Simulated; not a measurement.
# Band structure of RbAu

```xyz
2
Lattice="4.1046 0.0000 0.0000 0.0000 4.1046 0.0000 0.0000 0.0000 4.1046" Properties=species:S:1:pos:R:3 pbc="T T T"
Rb    2.0523    2.0523    2.0523
Au    0.0000    0.0000    0.0000
```

Atom numbers follow the list: Rb1, Au2.

Conventional cell: a = 4.105 Å, b = 4.105 Å, c = 4.105 Å, α = 90.00°, β = 90.00°, γ = 90.00°. Around Rb (atom 1) lie 8 Au at 3.55 Å. Au (atom 2) has 8 Rb at 3.55 Å as nearest neighbours.

The cell is the one relaxed in the Materials Project (mp-30373), not relaxed further here; entries there can be hypothetical.

No spin–orbit coupling, which matters for the heavy atoms here.

Computed with an electronic-structure code, DFT, r2SCAN, all-electron LAPW, scalar-relativistic.

Settings: a Γ-centred 7×7×7 k mesh, Fermi–Dirac smearing of 0.01 eV, basis error target 0.25 meV/atom, no spin polarisation.

Points in fractions of the reciprocal vectors of this cell: Γ (0, 0, 0), X (0, 0.5, 0), M (0.5, 0.5, 0), R (0.5, 0.5, 0.5). The path joins them by straight lines in the order Γ–X–M–Γ–R–X–R–M; legs that retrace an earlier one aren't tabulated. Energies are in eV from the top of the valence band.

Question: Metal or insulator at this level of theory?

Answer: An insulator or semiconductor: gap 0.55 eV, indirect from R (0.5, 0.5, 0.5) to X (0, 0.5, 0).

Question: Tabulate bands 26 to 32, counted from the lowest band of the run, along the path.

Answer: 
| k (1/Å) | point | band 26 | band 27 | band 28 | band 29 | band 30 | band 31 | band 32 |
| --- | --- | --- | --- | --- | --- | --- | --- | --- |
| 0.00 | Γ | -3.14 | -2.64 | -2.64 | -2.64 | 5.05 | 5.05 | 6.70 |
| 0.19 |  | -3.07 | -2.65 | -2.65 | -2.64 | 4.47 | 5.05 | 6.41 |
| 0.38 |  | -2.83 | -2.68 | -2.68 | -2.62 | 2.94 | 5.04 | 5.87 |
| 0.57 |  | -2.70 | -2.70 | -2.61 | -2.17 | 1.38 | 5.02 | 5.44 |
| 0.77 | X | -2.71 | -2.71 | -2.61 | -1.61 | 0.55 | 5.01 | 5.29 |
| 0.96 |  | -2.77 | -2.72 | -2.64 | -1.61 | 0.81 | 4.90 | 5.19 |
| 1.15 |  | -2.76 | -2.72 | -2.66 | -1.57 | 1.50 | 4.06 | 5.51 |
| 1.34 |  | -2.80 | -2.79 | -2.46 | -1.43 | 2.37 | 3.23 | 5.39 |
| 1.53 | M | -2.82 | -2.82 | -2.39 | -1.33 | 2.87 | 2.87 | 5.07 |
| 1.80 |  | -2.80 | -2.76 | -2.51 | -1.61 | 2.52 | 3.12 | 5.61 |
| 2.07 |  | -2.78 | -2.73 | -2.66 | -2.42 | 2.99 | 3.76 | 5.74 |
| 2.34 |  | -3.04 | -2.67 | -2.66 | -2.63 | 4.50 | 4.54 | 5.70 |
| 2.61 | Γ | -3.14 | -2.64 | -2.64 | -2.64 | 5.05 | 5.05 | 6.70 |
| 2.94 |  | -3.03 | -2.68 | -2.68 | -2.63 | 4.56 | 4.56 | 4.79 |
| 3.28 |  | -2.78 | -2.75 | -2.75 | -2.20 | 3.61 | 3.61 | 4.02 |
| 3.61 |  | -2.81 | -2.51 | -2.51 | -1.06 | 2.46 | 2.46 | 3.60 |
| 3.94 | R | -2.82 | -2.38 | -2.38 | 0.00 | 1.93 | 1.93 | 1.93 |
| 4.21 |  | -2.81 | -2.51 | -2.43 | -0.79 | 2.11 | 2.35 | 3.36 |
| 4.48 |  | -2.78 | -2.77 | -2.62 | -1.43 | 1.93 | 3.40 | 5.35 |
| 4.75 |  | -2.82 | -2.73 | -2.67 | -1.60 | 1.04 | 4.64 | 5.38 |
| 5.02 | X | -2.71 | -2.71 | -2.61 | -1.61 | 0.55 | 5.01 | 5.29 |
| 6.10 | R | -2.82 | -2.38 | -2.38 | 0.00 | 1.93 | 1.93 | 1.93 |
| 6.30 |  | -2.82 | -2.48 | -2.38 | -0.48 | 2.06 | 2.06 | 2.84 |
| 6.49 |  | -2.82 | -2.75 | -2.38 | -1.01 | 2.37 | 2.37 | 4.59 |
| 6.68 |  | -2.82 | -2.82 | -2.39 | -1.26 | 2.72 | 2.72 | 5.38 |
| 6.87 | M | -2.82 | -2.82 | -2.39 | -1.33 | 2.87 | 2.87 | 5.07 |

Kohn–Sham gaps of semilocal functionals usually fall short of measured ones.

Cost: the run behind this (2 atoms in its input) took 24 s of wall time on one thread (processor not recorded). The program was a development build.
